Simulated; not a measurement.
Two runs on InTe

The cell is the one relaxed in the Materials Project (mp-2819), not relaxed further here; entries there can be hypothetical. The listed cell was then made from it by scaling, straining or moving an atom.

First run: DFT, PBEsol, all-electron LAPW, scalar-relativistic.

Command: `dft run input.yaml --threads 1 --pin off --max-ram 2048MiB --backend cpu --events-out ev --progress --plain --runs-dir out` The run took 13 s on 1 thread of Arm Neoverse V2, on a shared host.

```yaml
crystal:
  lattice:
    - [3.8497296172, 0.0, 0.0]
    - [0.0, 3.8497296172, 0.0]
    - [0.0, 0.0, 3.8497296172]
  atoms:
    - { symbol: In, position: [0.0, 0.0, 0.0] }
    - { symbol: Te, position: [0.5, 0.5, 0.5] }
kpoints:
  mp_grid: { grid: [11, 11, 11] }
scf:
  occupations: { method: fermi_dirac, width: 0.05 }
hamiltonian:
  xc: pbesol
  pseudopotentials: { kind: all_electron, lapw: { basis_error: 0.0005 } }
output:
  forces: true
  stress: true
  eigenvalues: true
```

Result: converged; pressure -1.83 GPa; 9 SCF iterations.

No spin–orbit coupling, which matters for the heavy atoms here.

A second input differs as follows:

```diff
@@ -1,7 +1,7 @@
 crystal:
   lattice:
-    - [3.8497296172, 0.0, 0.0]
-    - [0.0, 3.8497296172, 0.0]
-    - [0.0, 0.0, 3.8497296172]
+    - [7.27493454, 0.0, 0.0]
+    - [0.0, 7.27493454, 0.0]
+    - [0.0, 0.0, 7.27493454]
   atoms:
     - { symbol: In, position: [0.0, 0.0, 0.0] }
@@ -11,4 +11,5 @@
 scf:
   occupations: { method: fermi_dirac, width: 0.05 }
+  max_iter: 50
 hamiltonian:
   xc: pbesol
```

Task: What is wrong with it, and what does the program do?

Result: The fault is a lattice typed in bohr. The run converged; pressure -0.55 GPa; 22 SCF iterations. The numbers describe a strongly squeezed or stretched cell, not the crystal at ambient pressure. The log ends:
```
  P = ⅓ Tr σ = -0.5498 GPa (-5.498 kbar)
--- Band table (eV; the first three rows and the last of 56) ---
  k-point 0: bands = ["-36.6885", "-36.6885", "-36.6884", "-36.6884", "-36.6884", "-18.2684", "-18.2684", "-18.2674", "-18.2674", "-18.2674", "-10.4722", "-7.4359", "-1.6224", "-1.6224", "-1.6224", "-1.0174", "-1.0174", "-1.0174", "1.4147"]
  k-point 1: bands = ["-36.6885", "-36.6885", "-36.6884", "-36.6884", "-36.6884", "-18.2684", "-18.2684", "-18.2674", "-18.2674", "-18.2674", "-10.4721", "-7.4355", "-1.6267", "-1.6192", "-1.6192", "-1.0388", "-1.0200", "-1.0200", "1.4679"]
  k-point 2: bands = ["-36.6885", "-36.6885", "-36.6884", "-36.6884", "-36.6884", "-18.2684", "-18.2684", "-18.2674", "-18.2674", "-18.2674", "-10.4719", "-7.4345", "-1.6378", "-1.6107", "-1.6107", "-1.0940", "-1.0272", "-1.0272", "1.6174"]
  k-point 55: bands = ["-36.6885", "-36.6885", "-36.6884", "-36.6884", "-36.6884", "-18.2684", "-18.2684", "-18.2674", "-18.2674", "-18.2674", "-10.4696", "-7.4212", "-1.6569", "-1.6508", "-1.6508", "-1.1993", "-1.1993", "-1.1914", "3.2899"]
```
